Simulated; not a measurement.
A run of the program is set up as follows.

The input input:

```
crystal:
  lattice:
    - [-2.753434, 2.753434, 1.590707]
    - [2.753434, -2.753434, 1.590707]
    - [2.753434, 2.753434, -1.590707]
  atoms:
    - { symbol: Ga, position: [0.26644116, 0.76145926, 0.50344903] }
    - { symbol: Sb, position: [0.98355884, 0.98854074, 0.99655097] }
hamiltonian:
  xc: { exchange: pbe, correlation: pbe, exx: { coeff: 0.25, omega: 0.3 } }
  pseudopotentials: { kind: paw }
kpoints:
  mp_grid: { grid: [5, 5, 4] }
scf:
  occupations: { method: fermi_dirac, width: 0.05 }
output:
  forces: true
  stress: true
  eigenvalues: true
  write_density: true
  write_potential: true
  elf: true
  volumetric_format: npy
```

(1) Predict the largest force.

(2) Predict the band gap on the k mesh.

(3) Predict the pressure.

## Answers

(1) 0.134 eV/Å.

(2) none (metal or under the smearing width).

(3) -1.6 GPa.

Caveat: the k mesh is coarse (spacing up to 0.46 Å⁻¹), so the values aren't converged, least of all with exact exchange; the PAW data sets come from PBE, with cores solved anew for the run's functional, which leaves a small shift of forces and pressure; the thresholds are loose for stress.

Timing: the run behind this (2 atoms in its input) took 1.8 min on one NVIDIA H100 GPU, with 2 threads of AMD EPYC 7R13 (Zen 3). The host was shared, and the program was a development build.
